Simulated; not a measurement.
## Relaxation of TaP2

All numbers below come from DFT PBEsol, scalar-relativistic, plane waves, PAW. Settings: 420 eV cutoff, 12×12×6 k-mesh, Gaussian smearing of 0.10 eV, no spin polarisation.

What was changed in NbP2: Nb → Ta on all its sites, cell and atoms relaxed.

Spin–orbit coupling is left out, which can shift energies with elements as heavy as these.

Command:

```bash
dft run input.yaml --threads 1 --pin off --max-ram 2560MiB --backend cpu --events-out ev --progress --plain --runs-dir out
```

Input:

```yaml
crystal:
  lattice:
    - [4.4556998662, -1.6373374001, 0.0091975983]
    - [4.4556998662, 1.6373374001, 0.0091975983]
    - [-3.6782282079, 0.0, 6.6211472928]
  atoms:
    - { symbol: Ta, position: [0.8407426317, 0.8407426317, 0.799948567] }
    - { symbol: Ta, position: [0.1592573683, 0.1592573683, 0.200051433] }
    - { symbol: P, position: [0.5972124218, 0.5972124218, 0.8986468139] }
    - { symbol: P, position: [0.4027875782, 0.4027875782, 0.1013531861] }
    - { symbol: P, position: [0.1343831097, 0.1343831097, 0.5259152985] }
    - { symbol: P, position: [0.8656168903, 0.8656168903, 0.4740847015] }
basis:
  ecutwfc: 420
kpoints:
  mp_grid: { grid: [12, 12, 6] }
hamiltonian:
  xc: pbesol
scf:
  occupations: { method: gaussian, width: 0.1 }
output:
  forces: true
  stress: true
  eigenvalues: true
relax:
  adjacent_minimum: "off"
  f_tol: 0.01
  max_steps: 60
  cell: { stress_tol: 0.1 }
```

F is the free energy. Steps run on the plane waves of an earlier cell, but the last one, and at times one on the way, on a freshly chosen basis, so a repeated geometry can differ a little in energy.

Steps:

| step | F − F(1) (eV) | largest force component (eV/Å) | V (Å³/atom) | P (GPa) |
| --- | --- | --- | --- | --- |
| 1 | 0.0000 | 0.135 | 16.120 | -6.15 |
| 2 | 0.0058 | 0.562 | 15.086 | 5.89 |
| 3 | -0.0691 | 0.086 | 15.576 | -0.22 |
| 4 | -0.0701 | 0.037 | 15.556 | 0.02 |
| 5 | -0.0703 | 0.010 | 15.556 | 0.00 |
| 6 | -0.0695 | 0.010 | 15.556 | -0.02 |

Relaxed structure:

```yaml
crystal:
  lattice:
    - [4.40997, -1.62249, 0.00340]
    - [4.40997, 1.62249, 0.00340]
    - [-3.64889, 0.00000, 6.51951]
  atoms:
    - { symbol: Ta, position: [0.84022, 0.84022, 0.80019] }
    - { symbol: Ta, position: [0.15978, 0.15978, 0.19981] }
    - { symbol: P, position: [0.59641, 0.59641, 0.89752] }
    - { symbol: P, position: [0.40359, 0.40359, 0.10248] }
    - { symbol: P, position: [0.13372, 0.13372, 0.52487] }
    - { symbol: P, position: [0.86628, 0.86628, 0.47513] }
```

It takes space group C2/m (No. 12, monoclinic). Conventional cell: a = 8.820 Å, b = 3.245 Å, c = 7.471 Å, α = 90.00°, β = 119.19°, γ = 90.00°. Ta (site symmetry m) has 8 P at 2.55 to 2.61 Å as nearest neighbours. P (site symmetry m) has 5 Ta at 2.58 to 2.61 Å and 3 P at 2.79 to 2.88 Å as nearest neighbours. P (site symmetry m) has 1 P at 2.20 Å as nearest neighbours.

The run converged. It took 4.1 min on 1 thread of Arm Neoverse V2, on a shared host, peak memory 0.76 GiB.